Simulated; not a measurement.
# LiSi (Fd-3m): a series of runs, part 2 of 2

The steps go on from the part before.

### 4 Relaxation of cell and atoms, PBEsol

File input.yaml:

```yaml
crystal:
  lattice:
    - [0.0, 3.110605, 3.110605]
    - [3.110605, 0.0, 3.110605]
    - [3.110605, 3.110605, 0.0]
  atoms:
    - { symbol: Si, position: [0.5, 0.5, 0.5] }
    - { symbol: Si, position: [0.75, 0.75, 0.75] }
    - { symbol: Li, position: [0.25, 0.25, 0.25] }
    - { symbol: Li, position: [0.0, 0.0, 0.0] }
hamiltonian:
  xc: pbesol
  pseudopotentials: { kind: paw }
kpoints:
  mp_grid: { grid: [7, 7, 7] }
scf:
  occupations: { method: fermi_dirac, width: 0.05 }
output:
  forces: true
  stress: true
  eigenvalues: true
relax:
  f_tol: 0.01
  max_steps: 40
  cell: { stress_tol: 0.05 }
```

Potentials or basis: built-in PAW.

Run with:

```
dft run input.yaml --threads 2 --pin off --max-ram 5632MiB --backend cpu --events-out ev --progress --plain --runs-dir out
```

Standard output:

```text
Warning: RAYON_NUM_THREADS=2 ignored (pool sized by the plan → 2); use --threads N
Engine: dft, aarch64-unknown-linux-gnu
Pseudopotentials: kind: paw
Pseudopotential: Si, paw, valence charge 4, recommended cutoff 420 eV (normal), Si.paw
Pseudopotential: Li, paw, valence charge 3, recommended cutoff 420 eV (normal), Li.paw
Functional definition: PBEsol
  exchange = pbesol_x
  correlation = pbesol_c
Crystal: 4 atoms, lattice volume = 60.196 Å³
Basis set: ecut = 420 eV, 1243 PW (Γ), exchange–correlation on 60×60×60 points (8 copies of the dense FFT grid, shifted against one another)
Bands: 11, of which v1, the nominal top of the filled ones, is band 7 counted from 1 (6 counted from 0)
Symmetry: 48 space group operations
Space group: Fd-3m (ITA 227), of the structure as read, at distance tolerance 3.9e-5 Å
k-points: 20 of 343
Non-local potential: Si, projectors of the file, l = 0: 2, l = 1: 2, l = 2: 2
Non-local potential: Li, projectors of the file, l = 0: 3, l = 1: 2, l = 2: 1
PAW form: soft (Blöchl's): semilocal exchange-correlation on the pseudo side does not see the compensation charge
PAW frozen core: Si, regenerated for the run's functional, and the local potential with it (the file was generated under x = pbe(κ = 0.804, μ = 0.2195149727645171), c = pbe(β = 0.06672455060314922))
PAW one-centre angular grid: Si, 110 points (default); XC on 64 Gauss nodes
PAW one-centre angular grid: Li, 110 points (default); XC on 64 Gauss nodes
Initial density: superposition of atomic densities (neutral atoms: chi_scale 0, normalization atom), corrected by the library's trained network
Initial wavefunctions: pseudopotential atomic-orbital guess
Functional: x = pbesol(κ = 0.804, μ = 0.12345679012345678), c = pbesol(β = 0.046)
SCF iter   1: F=—  HF=-1648.775524 eV  |F-HF|=—  |Δ(HF+E_count)|=         —  Δρ=2.82e-3  dr2=7.08e-3  ethr=1.77e-3  ⟨swp⟩=5.3  Hψ=1491  notcnv=0
preconditioner: auto → Kerker (q_TF=auto, 2.140 Å⁻¹)  [metal: Δε(μ)=0.112 eV  Ē_g=7.214 eV  σ=0.050 eV  W_gap=0.42  n_scr=14 (ndim 8)  ℏωp=15.1 eV  f_vac=0.000  D(μ)=3.26/eV (n_scr^D=26)]
SCF iter   2: F=—  HF=-1648.773210 eV  |F-HF|=—  |Δ(HF+E_count)|=   2.31e-3  Δρ=1.71e-3  dr2=3.18e-3  ethr=5.06e-5  ⟨swp⟩=1.1  Hψ=381  notcnv=0
SCF iter   3: F=—  HF=-1648.772166 eV  |F-HF|=—  |Δ(HF+E_count)|=   1.04e-3  Δρ=3.38e-4  dr2=1.48e-4  ethr=2.27e-5  ⟨swp⟩=2.1  Hψ=361  notcnv=0
SCF iter   4: F=—  HF=-1648.772124 eV  |F-HF|=—  |Δ(HF+E_count)|=   4.19e-5  Δρ=7.27e-5  dr2=3.39e-6  ethr=1.06e-6  ⟨swp⟩=2.5  Hψ=328  notcnv=0
SCF iter   5: F=—  HF=-1648.772128 eV  |F-HF|=—  |Δ(HF+E_count)|=   4.10e-6  Δρ=7.73e-6  dr2=3.62e-8  ethr=2.42e-8  ⟨swp⟩=2.4  Hψ=345  notcnv=0
SCF iter   6: F=-1648.772128 eV  HF=-1648.772128 eV  |F-HF|=1.29e-10  |Δ(HF+E_count)|=  3.22e-10  Δρ=8.71e-7  dr2=2.54e-10  ethr=2.59e-10  ⟨swp⟩=2.2  Hψ=831  notcnv=0
SCF 1 converged in 6 iterations: F = -1648.772128 eV  dr2 = 2.54e-10
relax step   1: F+E_penalty+E_count = -1648.77212785 eV  Δ(F+E_penalty+E_count) = +0.000e0 eV  max|allowed force component| = 3.701e-17 eV/Å  Δτ_max = 0.0000 Å  P = -1.366 GPa  Ω = 60.196 Å³  (6 SCF iters, dr2 threshold 1.00e-7 eV, accepted)
Crystal: 4 atoms, lattice volume = 58.600 Å³
Basis set: ecut = 420 eV, 1139 PW (Γ), exchange–correlation on 60×60×60 points (8 copies of the dense FFT grid, shifted against one another)
Initial density: handed on by an earlier stage of this run
Initial wavefunctions: those handed on with the density
iter 1 solved again at ethr=2.96e-6 eV; its pass at ethr=3.10e-3 eV (dr2=4.15e-4 eV) is discarded
SCF iter   1: F=—  HF=-1648.780759 eV  |F-HF|=—  |Δ(HF+E_count)|=         —  Δρ=6.48e-4  dr2=4.02e-4  ethr=2.96e-6  ⟨swp⟩=1.6  Hψ=1647  notcnv=0
preconditioner: auto → Kerker (q_TF=auto, 2.149 Å⁻¹)  [metal: Δε(μ)=0.068 eV  Ē_g=7.328 eV  σ=0.050 eV  W_gap=0.30  n_scr=14 (ndim 8)  ℏωp=15.3 eV  f_vac=0.000  D(μ)=3.40/eV (n_scr^D=26)]
SCF iter   2: F=—  HF=-1648.780627 eV  |F-HF|=—  |Δ(HF+E_count)|=   1.32e-4  Δρ=3.91e-4  dr2=1.46e-4  ethr=2.87e-6  ⟨swp⟩=1.0  Hψ=220  notcnv=0
SCF iter   3: F=—  HF=-1648.780561 eV  |F-HF|=—  |Δ(HF+E_count)|=   6.60e-5  Δρ=2.47e-5  dr2=2.31e-7  ethr=2.86e-9  ⟨swp⟩=5.2  Hψ=1271  notcnv=0
SCF iter   4: F=-1648.780560 eV  HF=-1648.780560 eV  |F-HF|=1.53e-9  |Δ(HF+E_count)|=   2.42e-7  Δρ=5.56e-6  dr2=1.84e-8  ethr=1.65e-9  ⟨swp⟩=2.0  Hψ=757  notcnv=0
SCF 2 converged in 4 iterations: F = -1648.780560 eV  dr2 = 1.84e-8
relax step   2: F+E_penalty+E_count = -1648.78056028 eV  Δ(F+E_penalty+E_count) = -8.432e-3 eV  max|allowed force component| = 1.388e-16 eV/Å  Δτ_max = 0.0000 Å  P = -0.273 GPa  Ω = 58.600 Å³  energy of the carried Pulay correction = +1.831e-4 eV  (4 SCF iters, dr2 threshold 4.00e-7 eV, accepted)
Crystal: 4 atoms, lattice volume = 58.215 Å³
iter 1 solved again at ethr=1.97e-7 eV; its pass at ethr=3.10e-3 eV (dr2=2.75e-5 eV) is discarded
SCF iter   1: F=—  HF=-1648.780940 eV  |F-HF|=—  |Δ(HF+E_count)|=         —  Δρ=1.67e-4  dr2=2.60e-5  ethr=1.97e-7  ⟨swp⟩=2.4  Hψ=1576  notcnv=0
preconditioner: auto → Kerker (q_TF=auto, 2.151 Å⁻¹)  [metal: Δε(μ)=0.056 eV  Ē_g=7.356 eV  σ=0.050 eV  W_gap=0.25  n_scr=14 (ndim 8)  ℏωp=15.4 eV  f_vac=0.000  D(μ)=3.45/eV (n_scr^D=26)]
SCF iter   2: F=—  HF=-1648.780930 eV  |F-HF|=—  |Δ(HF+E_count)|=   9.69e-6  Δρ=9.91e-5  dr2=9.09e-6  ethr=1.86e-7  ⟨swp⟩=1.0  Hψ=220  notcnv=0
SCF iter   3: F=-1648.780926 eV  HF=-1648.780926 eV  |F-HF|=3.72e-8  |Δ(HF+E_count)|=   4.31e-6  Δρ=7.87e-6  dr2=4.55e-8  ethr=1.33e-9  ⟨swp⟩=4.0  Hψ=1136  notcnv=0
SCF 3 converged in 3 iterations: F = -1648.780926 eV  dr2 = 4.55e-8
relax step   3: F+E_penalty+E_count = -1648.78092551 eV  Δ(F+E_penalty+E_count) = -3.652e-4 eV  max|allowed force component| = 4.077e-16 eV/Å  Δτ_max = 0.0000 Å  P = +0.007 GPa  Ω = 58.215 Å³  energy of the carried Pulay correction = +2.279e-4 eV  (3 SCF iters, dr2 threshold 1.86e-7 eV, accepted)
Initial wavefunctions: pseudopotential atomic-orbital guess (no wavefunctions were taken with the density)
iter 1 solved again at ethr=1.12e-9 eV; its pass at ethr=3.10e-3 eV (dr2=1.57e-7 eV) is discarded
SCF iter   1: F=—  HF=-1648.780729 eV  |F-HF|=—  |Δ(HF+E_count)|=         —  Δρ=1.74e-5  dr2=6.24e-8  ethr=1.12e-9  ⟨swp⟩=3.5  Hψ=2213  notcnv=0
preconditioner: auto → Kerker (q_TF=auto, 2.151 Å⁻¹)  [metal: Δε(μ)=0.056 eV  Ē_g=7.356 eV  σ=0.050 eV  W_gap=0.26  n_scr=14 (ndim 8)  ℏωp=15.4 eV  f_vac=0.000  D(μ)=3.45/eV (n_scr^D=26)]
SCF iter   2: F=—  HF=-1648.780728 eV  |F-HF|=—  |Δ(HF+E_count)|=   1.26e-6  Δρ=9.67e-6  dr2=2.31e-8  ethr=4.45e-10  ⟨swp⟩=1.5  Hψ=288  notcnv=0
SCF iter   3: F=—  HF=-1648.780728 eV  |F-HF|=—  |Δ(HF+E_count)|=   2.53e-8  Δρ=8.69e-7  dr2=5.24e-10  ethr=1.65e-10  ⟨swp⟩=2.8  Hψ=362  notcnv=0
SCF iter   4: F=-1648.780728 eV  HF=-1648.780728 eV  |F-HF|=3.18e-12  |Δ(HF+E_count)|=  1.96e-11  Δρ=1.83e-7  dr2=1.99e-11  ethr=1.00e-12  ⟨swp⟩=2.9  Hψ=838  notcnv=0
SCF 4 converged in 4 iterations: F = -1648.780728 eV  dr2 = 1.99e-11
relax step   4: F+E_penalty+E_count = -1648.78072788 eV  Δ(F+E_penalty+E_count) = +1.976e-4 eV  max|allowed force component| = 2.625e-16 eV/Å  Δτ_max = 0.0000 Å  P = +0.001 GPa  Ω = 58.215 Å³  stress off target by 1.11e-3 GPa  SCF on the basis re-selected at this cell (its energy is not comparable with the rows above)  (4 SCF iters)
basis re-selected at this cell: Δ(F+E_penalty+E_count) = +1.976e-4 eV, ΔP = -0.006 GPa vs the last step (what re-selecting the basis moved, of the pressure what is left beyond the Pulay correction that the steps carried, after the strain that the cell walked since its last selection, with what the two solves' SCF thresholds leave and, on support functions, any second-order correction that the steps lacked; it is no measure of the basis error at this ecutwfc). This SCF's stress stands 1.11e-3 GPa from its target on what of the cell is left free (relax.cell.stress_tol is 5.00e-2 GPa) and its largest allowed force component is 2.63e-16 eV/Å (relax.f_tol is 1.00e-2 eV/Å): within both
SCF converged after 4 iterations
Free energy (F): -1648.780728 eV
Harris-Foulkes:  -1648.780728 eV  (|F-HF|=3.18e-12)
Internal energy: -1648.753268 eV  (E = F + TS)
E sigma→0 (E₀):  -1648.766998 eV
Entropy (-TS):   -0.027460 eV (-6.865 meV/atom)
Fermi energy:    6.544054 eV
--- Per-component energies (eV) ---
  E_band       = -139.892085
  E_kinetic    = 123.531869
  E_local      = -238.869763  (includes V_loc(G=0)·N_el)
  E_nonlocal   = -14.379644
  E_hartree    = 69.318193
  E_xc         = -131.008209
  E_vxc        = -121.638017  (∫ρ·V_xc dr)
  E_paw        = -1035.943349  (= ΣΔE_a)
  E_vpaw       = -27.172917  (= ΣTr[D̂ρ^β])
  E_aug_tail   = 0.000043  (compensation charges beyond the density's cutoff)
  E_ewald      = -421.465528
  E_core_change = 0.063121  (= ΣΔE_core)
  E_smearing   = -0.027460  (= −TS)
  E_closure    = -0.000000  (closes the sum)
  Σ components = -1648.780728   (vs F -1648.780728, Δ=0.00e0)
--- Forces (eV/Å), atoms counted from 1 ---
  atom   1  Si    -0.00000000     0.00000000     0.00000000
  atom   2  Si     0.00000000     0.00000000    -0.00000000
  atom   3  Li     0.00000000    -0.00000000    -0.00000000
  atom   4  Li    -0.00000000     0.00000000     0.00000000
  max |Σ_I F_I| component: 1.97e-16 eV/Å
--- Stress (GPa, compression-positive) ---
        0.001109      -0.000000      -0.000000
       -0.000000       0.001109       0.000000
       -0.000000      -0.000000       0.001109
  P = ⅓ Tr σ = 0.0011 GPa (0.011 kbar)
--- Band table (eV; the first three rows and the last of 20) ---
  k-point 0: bands = ["-39.2813", "-39.2225", "-4.7435", "5.1645", "5.1645", "5.1645", "5.1754", "6.3014", "6.3014", "6.3014", "10.7460"]
  k-point 1: bands = ["-39.2790", "-39.2246", "-4.5655", "2.9713", "4.7510", "4.7510", "5.5865", "6.8264", "6.8264", "7.9913", "9.6994"]
  k-point 2: bands = ["-39.2733", "-39.2301", "-4.0622", "0.9489", "4.2997", "4.2997", "5.2785", "6.9551", "6.9551", "9.9972", "9.9972"]
  k-point 19: bands = ["-39.2556", "-39.2475", "-2.2345", "-1.3542", "1.6922", "2.3959", "6.5438", "8.0594", "9.1024", "9.2599", "11.7449"]
--- Relaxed structure (3 steps of the walk, 3 accepted, 1 SCFs on fresh bases) ---
  F+E_penalty+E_count = -1648.78072788 eV   max|allowed force component| = 2.625e-16 eV/Å   (the final SCF, on the basis selected at the relaxed cell)
  cell:  # Å, volume = 58.2148 Å³
    - [2.5476860164477947e-35, 3.076104732811366, 3.076104732811366]
    - [3.076104732811366, -1.0190744065791172e-34, 3.076104732811366]
    - [3.076104732811366, 3.076104732811366, -1.7833802115134564e-34]
  atoms:
    - { symbol: Si, position: [0.49999999999999994, 0.49999999999999994, 0.49999999999999994] }
    - { symbol: Si, position: [0.7499999999999999, 0.7499999999999999, 0.7499999999999999] }
    - { symbol: Li, position: [0.24999999999999997, 0.24999999999999997, 0.24999999999999997] }
    - { symbol: Li, position: [-3.801965715593225e-34, 1.3527774535126025e-33, -2.299237960320586e-34] }
```

Run time: 2.4 s. Hardware: 2 threads of Arm Neoverse V2, shared host; peak memory 0.31 GiB.

What came out:

```
Free energy                            : -1648.7807 eV
Relaxed volume                         : 14.55 Å³/atom
Relaxed cell                           : a = 4.350 Å, b = 4.350 Å, c = 4.350 Å, α = 60.00°, β = 60.00°, γ = 60.00°
Space group after relaxing (to 0.05 Å) : Fd-3m (No. 227)
Energy gained by relaxing              : 2.2 meV/atom
Ionic steps                            : 4
Pressure after relaxing                : 0.0 GPa
Band gap on the k mesh                 : none (metal or under the smearing width)
```

Step by step:
```
step  energy change (eV)  largest force (eV/Å)  volume (Å³)
   1              0.0000                0.0000        60.20
   2             -0.0084                0.0000        58.60
   3             -0.0088                0.0000        58.21
   4             -0.0086                0.0000        58.21
```

Final structure:
```cif
data_structure
_symmetry_space_group_name_H-M 'P 1'
_symmetry_Int_Tables_number 1
_cell_length_a 4.3503
_cell_length_b 4.3503
_cell_length_c 4.3503
_cell_angle_alpha 60.000
_cell_angle_beta 60.000
_cell_angle_gamma 60.000
_cell_volume 58.21
loop_
_atom_site_label
_atom_site_type_symbol
_atom_site_fract_x
_atom_site_fract_y
_atom_site_fract_z
_atom_site_occupancy
Si1 Si 0.50000 0.50000 0.50000 1
Si2 Si 0.75000 0.75000 0.75000 1
Li1 Li 0.25000 0.25000 0.25000 1
Li2 Li 0.00000 0.00000 0.00000 1
```

Caveat: the plane-wave basis is chosen anew once the cell has moved, so the energies of steps on either side of that aren't comparable; the PAW data sets come from PBE, with cores solved anew for the run's functional, which leaves a small shift of forces and pressure.

### 5 Relaxation of cell and atoms, RPBE

Changes to input.yaml since step 4:

```diff
@@ -11,3 +11,3 @@
 hamiltonian:
-  xc: pbesol
+  xc: rpbe
   pseudopotentials: { kind: paw }
```

Potentials or basis: built-in PAW.

Run with:

```
dft run input.yaml --threads 2 --pin off --max-ram 5632MiB --backend cpu --events-out ev --progress --plain --runs-dir out
```

Standard output:

```text
Warning: RAYON_NUM_THREADS=2 ignored (pool sized by the plan → 2); use --threads N
[... 4 set-up lines as earlier in the session ...]
Functional definition: RPBE
  parameter kappa = 0.804
  parameter beta = 0.06672455060314922
  exchange = rpbe_x(kappa = kappa, mu = beta*pi^2/3)
  correlation = pbe_c(beta = beta)
Crystal: 4 atoms, lattice volume = 60.196 Å³
Basis set: ecut = 420 eV, 1243 PW (Γ), exchange–correlation on 60×60×60 points (8 copies of the dense FFT grid, shifted against one another)
Bands: 11, of which v1, the nominal top of the filled ones, is band 7 counted from 1 (6 counted from 0)
[... 2 set-up lines as earlier in the session ...]
k-points: 20 of 343
[... 8 set-up lines as earlier in the session ...]
Functional: x = rpbe, c = pbe(β = 0.06672455060314922)
SCF iter   1: F=—  HF=-1688.257194 eV  |F-HF|=—  |Δ(HF+E_count)|=         —  Δρ=2.12e-3  dr2=4.98e-3  ethr=1.77e-3  ⟨swp⟩=5.3  Hψ=1490  notcnv=0
preconditioner: auto → Kerker (q_TF=auto, 2.140 Å⁻¹)  [metal: Δε(μ)=0.106 eV  Ē_g=7.244 eV  σ=0.050 eV  W_gap=0.40  n_scr=14 (ndim 8)  ℏωp=15.1 eV  f_vac=0.000  D(μ)=3.24/eV (n_scr^D=26)]
SCF iter   2: F=—  HF=-1688.255710 eV  |F-HF|=—  |Δ(HF+E_count)|=   1.48e-3  Δρ=1.23e-3  dr2=1.98e-3  ethr=3.56e-5  ⟨swp⟩=1.1  Hψ=382  notcnv=0
SCF iter   3: F=—  HF=-1688.254986 eV  |F-HF|=—  |Δ(HF+E_count)|=   7.24e-4  Δρ=1.86e-4  dr2=5.01e-5  ethr=1.41e-5  ⟨swp⟩=2.4  Hψ=325  notcnv=0
SCF iter   4: F=—  HF=-1688.254959 eV  |F-HF|=—  |Δ(HF+E_count)|=   2.68e-5  Δρ=6.00e-5  dr2=2.48e-6  ethr=3.58e-7  ⟨swp⟩=2.1  Hψ=324  notcnv=0
iter 5 did not close the SCF: its close was put off for the readings that it lacked (scf_convergence_deferred on its scf_iter line)
SCF iter   5: F=-1688.254960 eV  HF=-1688.254960 eV  |F-HF|=9.35e-9  |Δ(HF+E_count)|=   4.89e-7  Δρ=9.77e-6  dr2=5.82e-8  ethr=1.77e-8  ⟨swp⟩=2.0  Hψ=367  notcnv=0
[... 32 lines left out ...]
basis re-selected at this cell: Δ(F+E_penalty+E_count) = -1.474e-4 eV, ΔP = +0.004 GPa vs the last step (what re-selecting the basis moved, of the pressure what is left beyond the Pulay correction that the steps carried, after the strain that the cell walked since its last selection, with what the two solves' SCF thresholds leave and, on support functions, any second-order correction that the steps lacked; it is no measure of the basis error at this ecutwfc). This SCF's stress stands 9.62e-3 GPa from its target on what of the cell is left free (relax.cell.stress_tol is 5.00e-2 GPa) and its largest allowed force component is 4.16e-16 eV/Å (relax.f_tol is 1.00e-2 eV/Å): within both
SCF converged after 5 iterations
Free energy (F): -1688.260540 eV
Harris-Foulkes:  -1688.260540 eV  (|F-HF|=0.00e0)
Internal energy: -1688.234411 eV  (E = F + TS)
E sigma→0 (E₀):  -1688.247475 eV
Entropy (-TS):   -0.026128 eV (-6.532 meV/atom)
Fermi energy:    6.143360 eV
--- Per-component energies (eV) ---
  E_band       = -147.679883
  E_kinetic    = 121.203120
  E_local      = -246.618439  (includes V_loc(G=0)·N_el)
  E_nonlocal   = -15.986802
  E_hartree    = 71.225337
  E_xc         = -131.506382
  E_vxc        = -119.999424  (∫ρ·V_xc dr)
  E_paw        = -1073.382441  (= ΣΔE_a)
  E_vpaw       = -28.729083  (= ΣTr[D̂ρ^β])
  E_aug_tail   = 0.000054  (compensation charges beyond the density's cutoff)
  E_ewald      = -413.120892
  E_core_change = -0.047966  (= ΣΔE_core)
  E_smearing   = -0.026128  (= −TS)
  E_closure    = -0.000000  (closes the sum)
  Σ components = -1688.260540   (vs F -1688.260540, Δ=0.00e0)
--- Forces (eV/Å), atoms counted from 1 ---
  atom   1  Si     0.00000000     0.00000000     0.00000000
  atom   2  Si     0.00000000    -0.00000000    -0.00000000
  atom   3  Li     0.00000000    -0.00000000    -0.00000000
  atom   4  Li    -0.00000000     0.00000000     0.00000000
  max |Σ_I F_I| component: 1.01e-16 eV/Å
--- Stress (GPa, compression-positive) ---
        0.009622      -0.000000      -0.000000
       -0.000000       0.009622       0.000000
        0.000000      -0.000000       0.009622
  P = ⅓ Tr σ = 0.0096 GPa (0.096 kbar)
--- Band table (eV; the first three rows and the last of 20) ---
  k-point 0: bands = ["-40.5794", "-40.5360", "-4.8229", "4.4212", "4.8264", "4.8264", "4.8264", "5.9701", "5.9701", "5.9701", "10.3628"]
  k-point 1: bands = ["-40.5778", "-40.5376", "-4.6511", "2.5820", "4.4395", "4.4395", "5.0671", "6.4605", "6.4605", "7.4547", "9.3706"]
  k-point 2: bands = ["-40.5736", "-40.5417", "-4.1658", "0.6644", "4.0047", "4.0047", "4.7712", "6.6236", "6.6236", "9.5168", "9.6211"]
  k-point 19: bands = ["-40.5605", "-40.5545", "-2.4167", "-1.5752", "1.5129", "2.1968", "6.1396", "7.5908", "8.6374", "8.7880", "11.1845"]
--- Relaxed structure (3 steps of the walk, 3 accepted, 1 SCFs on fresh bases) ---
  F+E_penalty+E_count = -1688.26053951 eV   max|allowed force component| = 4.163e-16 eV/Å   (the final SCF, on the basis selected at the relaxed cell)
  cell:  # Å, volume = 61.8142 Å³
    - [3.1209153701485484e-34, 3.1382390283701698, 3.1382390283701698]
    - [3.1382390283701698, 2.3884556404198078e-34, 3.1382390283701698]
    - [3.1382390283701698, 3.1382390283701698, -1.2738430082238975e-34]
  atoms:
    - { symbol: Si, position: [0.5, 0.5, 0.5] }
    - { symbol: Si, position: [0.75, 0.75, 0.75] }
    - { symbol: Li, position: [0.25, 0.25, 0.25] }
    - { symbol: Li, position: [9.23242395567719e-34, -1.8700253761429277e-33, 2.0154610451618044e-34] }
```

It took 2.5 s on 2 threads of Arm Neoverse V2, shared host; peak memory 0.31 GiB.

What came out:

* Free energy: -1688.2605 eV
* Relaxed volume: 15.45 Å³/atom
* Relaxed cell: a = 4.438 Å, b = 4.438 Å, c = 4.438 Å, α = 60.00°, β = 60.00°, γ = 60.00°
* Space group after relaxing (to 0.05 Å): Fd-3m (No. 227)
* Energy gained by relaxing: 1.4 meV/atom
* Ionic steps: 4
* Pressure after relaxing: 0.0 GPa
* Band gap on the k mesh: none (metal or under the smearing width)

The path:
```csv
step,energy change (eV),largest force (eV/Å),volume (Å³)
1,0.0000,0.0000,60.20
2,-0.0053,0.0000,61.52
3,-0.0054,0.0000,61.81
4,-0.0056,0.0000,61.81
```

Final structure:
```cif
data_structure
_symmetry_space_group_name_H-M 'P 1'
_symmetry_Int_Tables_number 1
_cell_length_a 4.4381
_cell_length_b 4.4381
_cell_length_c 4.4381
_cell_angle_alpha 60.000
_cell_angle_beta 60.000
_cell_angle_gamma 60.000
_cell_volume 61.81
loop_
_atom_site_label
_atom_site_type_symbol
_atom_site_fract_x
_atom_site_fract_y
_atom_site_fract_z
_atom_site_occupancy
Si1 Si 0.50000 0.50000 0.50000 1
Si2 Si 0.75000 0.75000 0.75000 1
Li1 Li 0.25000 0.25000 0.25000 1
Li2 Li 0.00000 0.00000 0.00000 1
```

Levels at points of the mesh, in eV from the Fermi level:
```
           k point  band 5  band 6  band 7  band 8  band 9  band 10
(0.00, 0.00, 0.00)   -1.32   -1.32   -1.32   -0.17   -0.17    -0.17
```

Caveat: the plane-wave basis is chosen anew once the cell has moved, so the energies of steps on either side of that aren't comparable; the PAW data sets come from PBE, with cores solved anew for the run's functional, which leaves a small shift of forces and pressure.

### 6 Summary

```tsv
level	gap on the mesh (eV)	pressure (GPa)	relaxed volume (Å³/atom)
LDA	none	0.0	14.04
PBE	none	0.0	15.01
PBEsol	none	0.0	14.55
RPBE	none	0.0	15.45
```

Alike in all rows: task relaxation of cell and atoms; potentials or basis built-in PAW; no spin polarisation; cell relaxed; k mesh 7 × 7 × 7; cutoff (eV) 420; smearing fermi-dirac 0.05 eV.

Caveats: the plane-wave basis is chosen anew once the cell has moved, so the energies of steps on either side of that aren't comparable; the PAW data sets come from PBE, with cores solved anew for the run's functional, which leaves a small shift of forces and pressure (some runs).

Total energies depend on the potentials used, so only differences within one code and one set of settings carry meaning.
